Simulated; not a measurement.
**A plane-wave run on AlAgS2**

The input, for the program (plane waves, PAW):

```yaml
crystal:
  lattice:
    - [3.49050033, 0.0, 0.0]
    - [-1.74525016, 3.02286304, 0.0]
    - [0.0, 0.0, 6.82143492]
  atoms:
    - { symbol: Ag, position: [0.3333, 0.6667, 0.545], spin: 0.25 }
    - { symbol: Al, position: [0.0, 0.0, 0.0], spin: 0.25 }
    - { symbol: S, position: [0.3333, 0.6667, 0.186], spin: 0.25 }
    - { symbol: S, position: [0.6667, 0.3333, 0.814], spin: 0.25 }
kpoints:
  mp_grid: { grid: [6, 6, 3], shift: [0.0, 0.0, 0.0] }
  band_path:
    path:
      - [0.0, 0.0, 0.0]
      - [0.5, 9.0e-08, 0.0]
      - [0.33333333, 0.33333342, 0.0]
      - [0.0, 0.0, 0.0]
      - [0.0, 0.0, 0.5]
      - [0.5, 9.0e-08, 0.5]
      - [0.33333333, 0.33333342, 0.5]
      - [0.0, 0.0, 0.5]
    npoints: 7
magnetization:
  spin_polarized: true
scf:
  occupations: { method: fermi_dirac, width: 0.0933 }
  lower_state_search: "off"
  max_iter: 200
hamiltonian:
  pseudopotentials: { kind: paw }
  xc: pbe
basis:
  ecutwfc: 420
  fft_grid_basis: typed
total_charge: -1.0
output:
  forces: true
  stress: true
  eigenvalues: true
  bader: true
  populations: true
  elf: true
  write_potential: true
  volumetric_format: npy
  dos:
    e_range: [-12, 8]
    de: 0.05
    projected: { site_lists: { Ag: [Ag], Al: [Al], S: [S] } }
checkpoint:
  read: saved_state
```

The run starts from an earlier solution of this cell. The state carries no moments; the state need not be the lowest.

Parts of the output:

```
Warning: crystal.lattice misses the space group found at crystal.symmetry.tolerance 1.0e-5 in a digit that the deck types, which is why this is a warning: making the lattice exact moves one of its numbers by a whole unit of that number's last typed decimal, or more. The operation that it misses by the most changes a squared length by the fraction 6.18e-7.
Pseudopotentials: kind: paw
Pseudopotential: Ag, paw, valence charge 19, recommended cutoff 420 eV (normal), Ag.paw
Pseudopotential: Al, paw, valence charge 3, recommended cutoff 420 eV (normal), Al.paw
Pseudopotential: S, paw, valence charge 6, recommended cutoff 420 eV (normal), S.paw
Functional definition: PBE
  exchange = pbe_x(kappa = kappa, mu = beta*pi^2/3)
  correlation = pbe_c(beta = beta)
Crystal: 4 atoms, lattice volume = 71.975 Å³
Basis set: ecut = 420 eV, 1373 PW (Γ), exchange–correlation on 48×48×96 points (8 copies of the dense FFT grid, shifted against one another)
Bands: 22, of which v1, the nominal top of the filled ones, is band 18 counted from 1 (17 counted from 0)
Symmetry: 2 space group operations
Space group: Cm (ITA 8), of the structure as read, at distance tolerance 4.2e-5 Å
Magnetic group: BNS 8.32 (UNI 39), of the structure as read, at distance tolerance 4.2e-5 Å
k-points: 34 of 108 (time reversal used)
Initial density: read from a saved state, or passed on in memory by an earlier SCF of this step, an earlier step, the calling program or the single point that the run made first
Starting moments: Σ|m| = 1 μB on 4 of 4 sites; this step starts from the density that it was given
Functional: x = pbe(κ = 0.804, μ = 0.2195), c = pbe(β = 0.0667)
SCF iter   1: F=—  Δρ=5.77e-4  dr2=3.65e-4  dr2_m=9.78e-7  M=-0.000 μB ∫|m|=0.000 μB
SCF iter   2: F=—  Δρ=4.13e-4  dr2=2.14e-4  dr2_m=4.81e-7  M=-0.000 μB ∫|m|=0.000 μB
SCF iter   3: F=—  Δρ=7.71e-5  dr2=1.64e-5  dr2_m=2.36e-7  M=-0.000 μB ∫|m|=0.000 μB
SCF iter   4: F=—  Δρ=6.72e-5  dr2=4.91e-6  dr2_m=1.16e-7  M=-0.000 μB ∫|m|=0.000 μB
SCF iter   5: F=—  Δρ=3.17e-5  dr2=7.95e-7  dr2_m=5.71e-8  M=-0.000 μB ∫|m|=0.000 μB
SCF iter   6: F=-9923.8969 eV  Δρ=9.59e-6  dr2=8.39e-8  dr2_m=2.81e-8  M=-0.000 μB ∫|m|=0.000 μB
SCF iter   7: F=-9923.8969 eV  Δρ=6.58e-6  dr2=4.01e-8  dr2_m=1.38e-8  M=-0.000 μB ∫|m|=0.000 μB
SCF iter   8: F=-9923.8969 eV  Δρ=4.81e-6  dr2=2.63e-8  dr2_m=6.81e-9  M=-0.000 μB ∫|m|=0.000 μB
SCF iter   9: F=-9923.8969 eV  Δρ=8.34e-7  dr2=3.61e-9  dr2_m=1.57e-11  M=-0.000 μB ∫|m|=0.000 μB
Magnetization:  0.0000 μB (17.5000 up, 17.5000 down)
Absolute magnetization: 0.0000 μB (∫|ρ↑−ρ↓|, with the PAW one-centre terms)
Spin contamination: 0.0000 ħ² per cell (⟨S²⟩ above its minimum at these occupations)
Per-site moments (μB) at R_I (Å): [(-3.860e-8, 1.0102), (-1.472e-7, 0.9823), (-1.632e-7, 0.9823), (-1.157e-7, 0.9823)]
Free energy (F): -9923.8969 eV
Harris-Foulkes:  -9923.8969 eV  (|F-HF|=1.36e-10)
Internal energy: -9923.8518 eV  (E = F + TS)
E sigma→0 (E₀):  -9923.8744 eV
Entropy (-TS):   -0.0451 eV (-11.263 meV/atom)
Fermi energy:    11.3158 eV
--- Forces (eV/Å), atoms counted from 1 ---
  atom   1  Ag     0.0001     0.0000    -0.2099
  atom   2  Al    -0.0001     0.0000     0.4550
  atom   3  S      0.0010    -0.0006     0.2001
  atom   4  S     -0.0010     0.0006    -0.4453
--- Stress (GPa, compression-positive) ---
        2.7694      -0.0005       0.0059
       -0.0005       2.7688      -0.0034
        0.0059      -0.0034       9.8326
  P = ⅓ Tr σ = 5.1236 GPa (51.236 kbar)
--- Löwdin populations: 4 sites ---
  site symbol       q [e]    m [muB]
     0     Ag     18.7852     0.0000
     1     Al      2.8003     0.0000
     2      S      6.4876     0.0000
     3      S      6.5119     0.0000
  spilling = 0.0119 (of n_electrons = 35.0000)
--- Bader charges: 4 sites ---
  site symbol  charge [e]  shift [e]    m [muB]
     0     Ag     -0.0378     0.0015     0.0000
     1     Al      2.1441     0.0001     0.0000
     2      S     -1.5407     0.0013     0.0000
     3      S     -1.5657     0.0001     0.0000
```

Origin: a database entry at a rescaled volume. Caveats: the k mesh is coarse if the cell is a metal; charged cell with a uniform background.

Timing: the run behind this (4 atoms in its input) needed 41 s of wall time on one thread (processor not recorded). The program was a development build.
